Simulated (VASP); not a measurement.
Write the native input for VASP 6.6.1 that does the following.

- Task: single point
- Functional: PBE
- Potentials or basis: VASP PAW PBE potentials, release 64 (Sr_sv, Te)
- Cutoff: 520 eV
- k mesh: 4 × 4 × 4
- Occupations: gaussian, width 0.1 eV
- Spin: no spin polarisation
- Dipole correction: no
- Further INCAR settings: ALGO = Normal; EDIFF = 1e-06; NBANDS = 15

The structure of SrTe lies in POSCAR:

```
SrTe
1.0
    4.0879160000      0.0000000000      0.0000000000
    0.0000000000      4.0879160000      0.0000000000
    0.0000000000      0.0000000000      4.0879160000
Sr Te
1 1
Direct
    0.0000000000      0.0000000000      0.0000000000
    0.5000000000      0.5000000000      0.5000000000
```

The cell comes from a database or a generator and needn't be the stable form of this composition.

These files were run (other wordings do the same):

INCAR

```
SYSTEM = SrTe
ALGO = Normal
EDIFF = 1E-6
ENCUT = 520
GGA = PE
ISIF = 2
ISMEAR = 0
LASPH = .TRUE.
LCHARG = .FALSE.
LREAL = .FALSE.
LWAVE = .FALSE.
NBANDS = 15
NELM = 60
PREC = Accurate
SIGMA = 0.1
```

KPOINTS

```
k-points
0
G
  4 4 4
  0 0 0
```

Potentials or basis: VASP PAW PBE potentials, release 64 (Sr_sv, Te).

The run is started by

```bash
$ cat potpaw_PBE.64/Sr_sv/POTCAR potpaw_PBE.64/Te/POTCAR > POTCAR
$ mpirun -np 1 vasp_std > vasp.out
```

It gave:

* Pressure: 0.3 GPa
* Band gap on the k mesh: 0.44 eV, direct

Caveat: spin-orbit coupling is left out, which moves the levels of the heavy elements.

Wall time 9.2 s on 1 thread of Intel(R) Xeon(R) Platinum 8259CL CPU @ 2.50GHz (Skylake/Cascade Lake), with other jobs on the host, peak memory 0.16 GiB.
